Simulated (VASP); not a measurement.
Set up this calculation in VASP 6.6.1, as the native input.

```
Task                   : single point
Functional             : PBE
Potentials or basis    : VASP PAW PBE potentials, release 64 (Al, P)
Cutoff                 : 520 eV
k mesh                 : 8 × 4 × 4
Occupations            : gaussian, width 0.05 eV
Spin                   : no spin polarisation
Dipole correction      : no
Further INCAR settings : ALGO = Fast; EDIFF = 1e-06; NBANDS = 26
```

The structure of AlP lies in POSCAR:

```
AlP
1.0
   -3.8876750221      0.0000000000      0.0000000000
    0.0000000000      0.0000000000     -6.3807248745
    0.0000000001     -6.7336506615      0.0000000000
Al P
4 4
Direct
    0.5000000000      0.9999563089      0.1666666667
    0.0000000000      0.9999563089      0.6666666667
    0.0000000000      0.4999563089      0.3333333333
    0.5000000000      0.4999563089      0.8333333333
    0.5000000000      0.6250436911      0.1666666667
    0.0000000000      0.6250436911      0.6666666667
    0.0000000000      0.1250436911      0.3333333333
    0.5000000000      0.1250436911      0.8333333333
```

Measurements of this composition are mostly on another form, of space group No. 216.

The cell isn't the ideal one: the relaxed cell repeated 2 times.

The input as run:

INCAR

```
SYSTEM = AlP
ALGO     = Fast           ! electronic algorithm
EDIFF    = 1E-6           ! SCF threshold, eV
ENCUT    = 520            ! plane-wave cutoff, eV
GGA      = PE             ! functional
ISIF     = 2              ! what is computed and relaxed
ISMEAR   = 0              ! smearing method
LASPH    = .True.         ! aspherical terms in the spheres
LCHARG   = .False.        ! write CHGCAR
LREAL    = .False.        ! projectors in reciprocal space
LWAVE    = .False.        ! write WAVECAR
NBANDS   = 26             ! bands
NELM     = 100            ! most SCF steps
PREC     = Accurate       ! precision mode
SIGMA    = 0.05           ! smearing width, eV
```

KPOINTS

```
k-points
0
Gamma
  8 4 4
  0 0 0
```

Potentials or basis: VASP PAW PBE potentials, release 64 (Al, P).

The run is started by

```bash
$ cat potpaw_PBE.64/Al/POTCAR potpaw_PBE.64/P/POTCAR > POTCAR
$ mpirun -np 1 vasp_std > vasp.out
```

It gave:

| Quantity | Value |
| --- | --- |
| Pressure | -0.1 GPa |
| Band gap on the k mesh | 1.96 eV |

Run time: 2.1 min on 1 thread of Intel(R) Xeon(R) 6975P-C (Granite Rapids), with other jobs on the host, peak memory 0.32 GiB.
